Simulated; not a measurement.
# MgNb₂Pb₃O₉ — ⁹³Nb NMR of the central transition

Cell: a Materials Project structure (computed, not necessarily an observed phase), taken as it stands.

```
CELL_PARAMETERS angstrom
4.12713 0.00000 0.00000
0.03530 5.78455 0.00000
0.09152 2.86201 8.75440
ATOMIC_POSITIONS crystal
Mg 0.48223 0.48054 0.00660
Nb 0.45258 0.82034 0.34807
Nb 0.52153 0.16346 0.66852
Pb 0.99652 0.62732 0.72877
Pb 0.94831 0.33796 0.28703
Pb 0.89810 0.94253 0.01523
O 0.49668 0.33860 0.82173
O 0.51781 0.66508 0.17874
O 0.49679 0.99020 0.50532
O 0.50359 0.84178 0.82946
O 0.49668 0.49155 0.50005
O 0.51535 0.14753 0.18356
O 0.99413 0.16248 0.66797
O 0.99449 0.82549 0.33772
O 0.98862 0.51755 0.00413
```

Atoms are numbered from 1 in the order listed; like atoms form one site, named after its first atom.

Level of theory: DFT, PBE, plane waves and PAW, scalar-relativistic, 420 eV cutoff, Γ-centred 5×4×3 k-points, Fermi–Dirac smearing 0.02 eV.

⁹³Nb has I = 9/2 and Q = -320.0 mb (Pyykkö 2018); at 16.4 T its Larmor frequency is ν₀ = 171.4 MHz (from the bare nuclear moment; shielding lowers the observed one by a per cent or two). Only the quadrupole interaction is simulated: positions count from each site's isotropic chemical shift, and shift anisotropy, dipolar and J coupling are left out.

**Question.** Give C_Q, η, the quadrupolar product P_Q = |C_Q|(1 + η²/3)^½, the second-order isotropic shift and the breadth of the pattern (static powder) for each Nb site.

**Answer.** 

| site | first shell | C_Q (MHz) | η | P_Q (MHz) | δ_QIS (ppm) | breadth (kHz) |
| --- | --- | --- | --- | --- | --- | --- |
| Nb2 | 6 O at 1.89–2.24 Å | -47.2 | 0.28 | 47.9 | -108 | 118 |
| Nb3 | 6 O at 1.95–2.18 Å | -47.0 | 0.20 | 47.3 | -106 | 110 |

δ_QIS = −(ν_Q²/30ν₀²)[I(I+1) − 3/4](1 + η²/3) × 10⁶ ppm with ν_Q = 3|C_Q|/[2I(2I−1)]; it falls as 1/B₀² in ppm, and the breadth as 1/B₀ in kHz.

At Nb2 V_zz points along its shortest bond, to O (within 5°).

The largest force is 0.5 eV/Å, so the atoms aren't at the calculated equilibrium and relaxing them would move these values. Without spin–orbit coupling (the program notes it for Nb) the gradients can shift by some per cent, and by up to a factor of two, as the program warns.

The run took 73 s of wall time (73 s of CPU time) and 0.7 GiB at its peak, on 1 thread of Arm Neoverse V2 (aarch64; 8 cores open to the job, memory cap 2.5 GiB, no GPU), a shared host with a load of 0.4 a core.
